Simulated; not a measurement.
**CH₂F₂ on several surfaces: where does it stick?**

Plane-wave DFT, PBE+D3(BJ), scalar-relativistic PAW potentials, cutoff 420 eV, no spin-orbit coupling; no spin polarisation. One CH₂F₂ on the relaxed slab of each surface, relaxed from 2 to 3 starts; the lowest end is kept. E_ads counts from the clean slab and the free molecule, negative is bound, no zero-point or thermal terms.

```csv
surface,area per molecule (Å²),slab thickness (Å)
"TiO₂ (I4_1/amd)(101), top plane O",39,5.9
"SnO₂ (P4_2/mnm)(110), top plane O",44,6.0
"Cu (Fm-3m)(100), top plane Cu",25,5.3
"MoS₂ (R3m)(001), top plane S",34,3.1
```

Order the surfaces by binding, and say what becomes of the molecule.

```csv
surface,E_ads (eV),ends as,lowest atom over the slab (Å)
"SnO₂ (P4_2/mnm)(110), top plane O",-0.64,one piece,1.10
"TiO₂ (I4_1/amd)(101), top plane O",-0.45,one piece,1.47
"Cu (Fm-3m)(100), top plane Cu",-0.32,one piece,2.35
"MoS₂ (R3m)(001), top plane S",-0.20,one piece,2.51
```

What does that mean for selective growth or etching at 400 K?

Where it stays in one piece the residence time is τ = 10⁻¹³ s × exp(−E_ads/k_BT): SnO₂ (P4_2/mnm)(110), top plane O 10^-5 s, TiO₂ (I4_1/amd)(101), top plane O 10^-7 s, Cu (Fm-3m)(100), top plane Cu 10^-9 s, MoS₂ (R3m)(001), top plane S 10^-10 s. The spread of 0.44 eV between the strongest and the weakest surface is 13 k_BT, which favours SnO₂ (P4_2/mnm)(110), top plane O. Selectivity in a process also hangs on barriers, coverage, defects and the groups that really cover the surface; few starts were tried, so lower ends can exist.

Spin was left out for Cu (Fm-3m)(100), top plane Cu, where a magnetic state may lie lower. Slabs are thin, meshes coarse (errors of a tenth or two of an eV), and their faces ideal or simply closed, not reconstructed as in a reactor.

Cost: about 330 core-minutes for the runs cited, on AMD EPYC 7R43 (Zen 3), Intel Xeon 6975P-C (Granite Rapids), Arm Neoverse V2 and other processors (shared hosts).